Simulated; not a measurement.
# InP: energy along a strain

InP, F-43m, a = 5.861 Å (as given, not relaxed at this level: 3.3 GPa). The program: PBE, PAW, 420 eV, Γ-centred 8×8×8 mesh on 2 atoms, Gaussian smearing 0.05 eV; no spin polarisation. Cell vectors (Å): 0.000 2.930 2.930; 2.930 0.000 2.930; 2.930 2.930 0.000. The cell is strained by x per cent times the pattern (0 0 0 0 1 0) in the order xx yy zz yz xz xy (engineering shears), with fractional coordinates held. y is the free energy over the start, V0 = 25.167 Å³/atom. Symmetry makes y even in x.

| x (%) | y (meV/atom) |
| --- | --- |
| -4.00 | ? |
| -2.00 | 2.33 |
| 0.00 | 0.00 |
| 0.50 | 0.14 |
| 1.00 | 0.58 |
| 1.50 | 1.31 |
| 2.50 | 3.64 |
| 3.00 | 5.24 |
| 3.50 | 7.14 |

Question: Fit y = c2 x² + c4 x⁴ to the other rows, get the stiffness along the pattern, and predict the missing energy.

Answer: Least squares on the rows shown. y = 0.5817 x² + 8.816×10⁻⁵ x⁴. The clamped-ion stiffness p·C·p = 2 × 5.817 eV × 160.2 / 25.167 Å³ = 74 GPa, which is C55 in these axes (C44 of the cubic crystal) (second derivative at the start, which stands under stress). At x = -4.00 the fit asked for gives 9.33 meV/atom. The run gave 9.33 meV/atom, the same to the digits shown.

The energy rises almost perfectly quadratically with shear, and the quartic term contributes very little even at the largest strain. The agreement at -4.00 % therefore confirms a nearly harmonic response, but says little about the size or sign of the anharmonicity.

The stiffness of 74 GPa is well above the measured C44 of InP, mainly because the two sublattices cannot shift against each other. In the zinc-blende structure this shear stretches two of the four bonds around each atom and shortens the other two. With the fractional coordinates held, the stiff bond-stretching forces carry much of the load. A free crystal would displace the In and P sublattices along the cube axis normal to the shear plane, trading bond stretching for softer bond-angle bending. The curve thus measures the resistance of the covalent, partly ionic network to a uniform deformation, and its curvature is an upper bound on the relaxed-ion value for the same cell and functional.

Run times: 8 of the runs behind this (PBE single point; inputs of 2 atoms) took 1.8 to 7 s of wall time each (median 5.2 s), on one thread of Arm Neoverse V2. Launch command: `dft run input.yaml --threads 1 --pin off --max-ram 2560MiB --backend cpu --events-out ev --progress --plain --runs-dir out`. The hosts were shared with other jobs. The program was a development build.
